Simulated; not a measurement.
# Orbital-resolved density of states of SrAgAs

```
CELL_PARAMETERS angstrom
4.52900 0.00000 0.00000
-2.26450 3.92223 0.00000
0.00000 0.00000 8.29100
ATOMIC_POSITIONS crystal
Sr 0.00000 0.00000 0.00000
Sr 0.00000 0.00000 0.50000
Ag 0.33333 0.66667 0.75000
Ag 0.66667 0.33333 0.25000
As 0.33333 0.66667 0.25000
As 0.66667 0.33333 0.75000
```

Atom numbers follow the list: Sr1, Sr2, Ag3, Ag4, As5, As6.

The cell is COD entry 7209311, as deposited and not checked against the literature; nothing was relaxed.

Level of theory: DFT, PBE, all-electron LAPW, scalar-relativistic.

The runs use a Γ-centred 8×8×4 k mesh, Fermi–Dirac smearing of 0.03 eV, basis error target 1 meV/atom, no spin polarisation.

States per eV for one atom of each kind, in 0.4 eV bins named by their centres, from the Fermi level, projected on a minimal set of Löwdin-orthogonalised atomic shells; orbitals are real harmonics on the Cartesian axes, equal curves share a column, and empty bins are left out, as is all above 5.0 eV, near the top of the computed bands.

Ag3 4d:

```
# E all dz2 dxz=dyz dx2-y2=dxy
-11.1 0.08 0.04 0.00 0.02
-10.7 0.20 0.03 0.00 0.09
-5.9 3.56 0.63 0.02 1.45
-5.5 8.40 1.22 1.84 1.75
-5.1 8.59 1.78 2.85 0.55
-4.7 1.47 0.66 0.03 0.37
-4.3 0.45 0.27 0.02 0.07
-3.9 0.38 0.14 0.01 0.11
-3.5 0.25 0.03 0.02 0.09
-3.1 0.16 0.01 0.01 0.06
-2.7 0.17 0.01 0.02 0.06
-2.3 0.21 0.01 0.02 0.08
-1.9 0.22 0.02 0.04 0.06
-1.5 0.33 0.03 0.08 0.06
-1.1 0.09 0.00 0.00 0.04
-0.7 0.04 0.00 0.00 0.02
-0.3 0.01 0.00 0.00 0.00
0.5 0.01 0.00 0.00 0.00
0.9 0.03 0.01 0.00 0.01
1.3 0.03 0.01 0.00 0.01
1.7 0.02 0.01 0.00 0.01
2.1 0.04 0.01 0.00 0.01
2.5 0.03 0.01 0.00 0.01
2.9 0.02 0.00 0.00 0.01
3.3 0.01 0.00 0.00 0.00
3.7 0.02 0.00 0.00 0.01
4.1 0.02 0.00 0.00 0.01
4.5 0.01 0.00 0.00 0.00
```

As5 4p:

```
# E all pz px=py
-5.9 0.95 0.00 0.47
-5.5 1.00 0.35 0.33
-5.1 0.07 0.03 0.02
-4.7 0.02 0.00 0.01
-4.3 0.40 0.01 0.19
-3.9 0.50 0.05 0.22
-3.5 0.53 0.18 0.18
-3.1 0.57 0.16 0.21
-2.7 1.05 0.22 0.42
-2.3 1.35 0.28 0.53
-1.9 1.56 0.80 0.38
-1.5 2.65 1.94 0.36
-1.1 0.50 0.09 0.20
-0.7 0.20 0.00 0.10
-0.3 0.04 0.00 0.02
0.5 0.07 0.01 0.03
0.9 0.22 0.05 0.08
1.3 0.19 0.03 0.08
1.7 0.20 0.04 0.08
2.1 0.29 0.06 0.11
2.5 0.24 0.07 0.09
2.9 0.21 0.06 0.07
3.3 0.12 0.03 0.05
3.7 0.14 0.05 0.04
4.1 0.17 0.05 0.06
4.5 0.09 0.03 0.03
```

Sr1 5s:

```
# E all
-11.5 0.02
-11.1 0.16
-10.7 0.09
-5.9 0.08
-5.5 0.09
-5.1 0.12
-4.7 0.01
-4.3 0.03
-3.9 0.04
-3.5 0.12
-3.1 0.11
-2.7 0.12
-2.3 0.11
-1.9 0.07
-1.5 0.03
0.5 0.08
0.9 0.25
1.3 0.14
1.7 0.14
2.1 0.28
2.5 0.21
2.9 0.15
3.3 0.09
3.7 0.24
4.1 0.20
4.5 0.12
```

Ag3 5s:

```
# E all
-11.5 0.01
-11.1 0.20
-10.7 0.14
-5.9 0.13
-5.5 0.10
-5.1 0.04
-4.7 0.03
-4.3 0.40
-3.9 0.38
-3.5 0.19
-3.1 0.10
-2.7 0.08
-2.3 0.10
-1.9 0.06
-1.5 0.04
-1.1 0.02
0.5 0.09
0.9 0.23
1.3 0.21
1.7 0.25
2.1 0.39
2.5 0.23
2.9 0.15
3.3 0.07
3.7 0.06
4.1 0.07
4.5 0.04
```

As5 4s:

```
# E all
-11.5 0.05
-11.1 1.21
-10.7 2.73
-5.9 0.01
-5.5 0.01
-5.1 0.05
-4.7 0.06
-4.3 0.02
-3.9 0.05
-3.5 0.06
-3.1 0.05
-2.7 0.04
-2.3 0.04
-1.9 0.02
-1.5 0.01
-1.1 0.01
0.5 0.03
0.9 0.07
1.3 0.07
1.7 0.08
2.1 0.10
2.5 0.04
2.9 0.03
3.3 0.02
3.7 0.02
4.1 0.02
4.5 0.01
```

Run time: the run behind this (6 atoms in its input) took 3.7 min (wall time) on 2 threads of Arm Neoverse V1. The command was `dft run input.yaml --threads 2 --pin off --max-ram 6144MiB --backend cpu --events-out ev --progress --plain --runs-dir out`. The host was shared, so the time is rough. The program was a development build.
